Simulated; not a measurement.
# Li2MnO2: do energies and stresses tell the same story?

Level of theory: DFT PBE+U, scalar-relativistic, plane waves, PAW.

Settings: cutoff 420 eV, Γ-centred mesh 12×12×6 on the computed 5-atom cell, Gaussian smearing of 0.02 eV; U_eff Mn 3.90 eV on the d shells (Löwdin-orthogonalised atomic orbitals); collinear spin from starting moments 0 0 4.74 0 0 μB.

Relaxed cell: P-3m1, a = 3.224 Å, b = 3.224 Å, c = 5.323 Å, α = 90.00°, β = 90.00°, γ = 120.00°, 5 atoms in the primitive cell. Whether it is the stable form of this composition wasn't checked.

Energies at zero smearing and pressures from the stress tensor, at volumes with shape and atoms relaxed:
| V (Å³/atom) | E − E(first) (meV/atom) | P (GPa) |
| --- | --- | --- |
| 8.430 | 0.00 | 17.28 |
| 8.718 | -26.04 | 11.89 |
| 9.005 | -43.12 | 7.28 |
| 9.293 | -52.56 | 3.36 |
| 9.580 | -55.50 | 0.00 |
| 9.867 | -52.88 | -2.85 |
| 10.155 | -45.55 | -5.26 |
| 10.538 | -29.74 | -7.85 |

Q: Check P = −dE/dV between neighbouring volumes, and get the bulk modulus from the pressures alone.

A: With 1 eV/Å³ = 160.2 GPa:
```
middle V (Å³/atom)  −ΔE/ΔV (GPa) mean P (GPa)
             8.574        14.515        14.585
             8.862         9.521         9.585
             9.149         5.265         5.323
             9.436         1.637         1.679
             9.724        -1.460        -1.429
            10.011        -4.084        -4.058
            10.346        -6.613        -6.555
```

The two differ by 0.07 GPa at most. The mean of two end pressures misses the average over a step by about ΔV² P″/12, up to 0.07 GPa here; with that taken off 0.01 GPa remains. Around V = 9.580 Å³/atom, the two neighbours give B = −V ΔP/ΔV = 9.580 × 6.22 / 0.575 = 103.6 GPa, against B0 = 102.4 GPa from the Birch–Murnaghan fit of the energies.

The state reached may not be the lowest one. The cell holds one magnetic atom, so it can only be ferromagnetic; an antiferromagnetic order may lie lower.

Only this magnetic start was tried.

Run times: 9 of the runs behind this (inputs of 5 atoms) took 55 to 75 s of wall time each (median 67 s), on one thread of Arm Neoverse V1 (where recorded). Among them: PBE+U fixed-volume relaxation (7 runs), 55 to 75 s each; PBE+U cell relaxation, 68 s. This isn't a like-for-like benchmark. Some hosts were shared with other jobs. The program was a development build.
